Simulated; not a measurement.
## AlN with boron replacing Al: Gradients around a point defect

Defect: boron replacing Al, neutral cell, 32 atoms; a supercell of AlN (wurtzite type, P6_3mc) built from a structure deposited in the COD, with the ions relaxed around the defect (PBE).

Space group P3m1 (No. 156); a = 6.2260, c = 9.9620 Å, γ = 120.00°.

| site | Wyckoff | site symmetry | x | y | z |
| --- | --- | --- | --- | --- | --- |
| B | 1a | 3m. | 0.0000 | 0.0000 | 0.0060 |
| Al2 | 1a | 3m. | 0.0000 | 0.0000 | 0.4986 |
| Al3 | 3d | .m. | 0.9954 | 0.4977 | 0.0003 |
| Al4 | 3d | .m. | 0.0023 | 0.5011 | 0.4993 |
| Al9 | 3d | .m. | 0.1653 | 0.8347 | 0.2431 |
| Al10 | 3d | .m. | 0.1633 | 0.8367 | 0.7545 |
| Al15 | 1c | 3m. | 0.6667 | 0.3333 | 0.2514 |
| Al16 | 1c | 3m. | 0.6667 | 0.3333 | 0.7490 |
| N17 | 1a | 3m. | 0.0000 | 0.0000 | 0.1687 |
| N18 | 1a | 3m. | 0.0000 | 0.0000 | 0.6880 |
| N19 | 3d | .m. | 0.9982 | 0.4991 | 0.1902 |
| N20 | 3d | .m. | 0.0034 | 0.5017 | 0.6933 |
| N25 | 3d | .m. | 0.1657 | 0.8343 | 0.4363 |
| N26 | 3d | .m. | 0.1510 | 0.8490 | 0.9484 |
| N31 | 1c | 3m. | 0.6667 | 0.3333 | 0.4431 |
| N32 | 1c | 3m. | 0.6667 | 0.3333 | 0.9391 |

One atom of each set is listed.

Method: Kohn–Sham DFT, PBE, plane waves and PAW, scalar-relativistic, 420 eV cutoff, Γ-centred 4×4×2 k-points, Fermi–Dirac smearing 0.01 eV.

C_Q = eQV_zz/h, which is 24.18 MHz for Q = 1 b and V_zz = 10²¹ V/m²; η = (V_xx − V_yy)/V_zz.

Moments used: Q(11B) = 40.59 mb; Q(14N) = 20.44 mb; Q(27Al) = 146.6 mb.

The last gradient column comes from a run on the pure host: its own cell of 4 atoms at the same lattice, PBE, 12×12×7 k-points, ions relaxed with PBE. Small differences can come from the two k-meshes. Its pressure is 4 GPa.

(1) List the sites by distance from the defect with their parameters.

Results:

(1) The run is not spin-polarised.

```csv
site,atoms alike,distance (Å),V_zz (10²¹ V/m²),η,C_Q (MHz),V_zz (η) in the pure host
B,1,0.00,-0.49,0.00,-0.486,Al 0.48 (0.00)
N17,1,1.62,2.91,0.00,1.44,-0.017 (0.00)
N26,3,1.73,3.65,0.08,1.80,-0.017 (0.00)
Al9,3,2.96,-0.89,0.98,-3.14,0.48 (0.00)
Al10,3,3.06,-0.57,0.33,-2.03,0.48 (0.00)
Al3,3,3.11,1.10,0.90,3.90,0.48 (0.00)
N18,1,3.17,-0.22,0.00,-0.110,-0.017 (0.00)
N19,3,3.61,-0.33,0.87,-0.162,-0.017 (0.00)
N32,1,3.66,0.060,0.00,0.030,-0.017 (0.00)
Al15,1,4.35,0.44,0.00,1.56,0.48 (0.00)
N20,3,4.40,0.57,0.57,0.280,-0.017 (0.00)
Al16,1,4.41,0.54,0.00,1.92,0.48 (0.00)
N31,1,5.65,0.14,0.00,0.068,-0.017 (0.00)
Al4,3,5.82,0.73,0.03,2.59,0.48 (0.00)
```

The nearest sites are listed, then the nearest (where missing) and the farthest of each element: 14 of 16 sites, with |V_zz| up to 0.75 on the others.

Against the pure host, among the host's own atoms, the gradient tensor moves most on N26 at 1.73 Å, by 3.64 along its most changed direction (V_zz from -0.017 to 3.65); on Al4, the farthest listed (5.82 Å), it moves by 0.25. On Al9, Al10 and Al3 the largest value lies along another axis than in the host, so the two V_zz can't be compared directly.

The impurity has 4 N at 1.62–1.73 Å.

The defect repeats with the cell of 32 atoms, so it feels its images. Al3, N19, N32, Al15, N20, Al16 and N31 and others lie about as near to a second image as to the first, so V_zz and η there (zeros too) aren't those beside a lone defect. The relaxation keeps the site symmetry 3m of the start, so the impurity can move only along its axis; a start off the site could end lower. Where η is near 1 the sign of V_zz means little.

Cost: of two timed runs behind this (inputs of 4 to 32 atoms), the shorter took 25 s of wall time and the longer 2.3 min, on one thread of Arm Neoverse N1 or Arm Neoverse V1. Launch command: `dft run input.yaml --threads 1 --pin off --max-ram 3072MiB --backend cpu --events-out ev --progress --plain --runs-dir out`. The machines were shared, and the program was a development build.
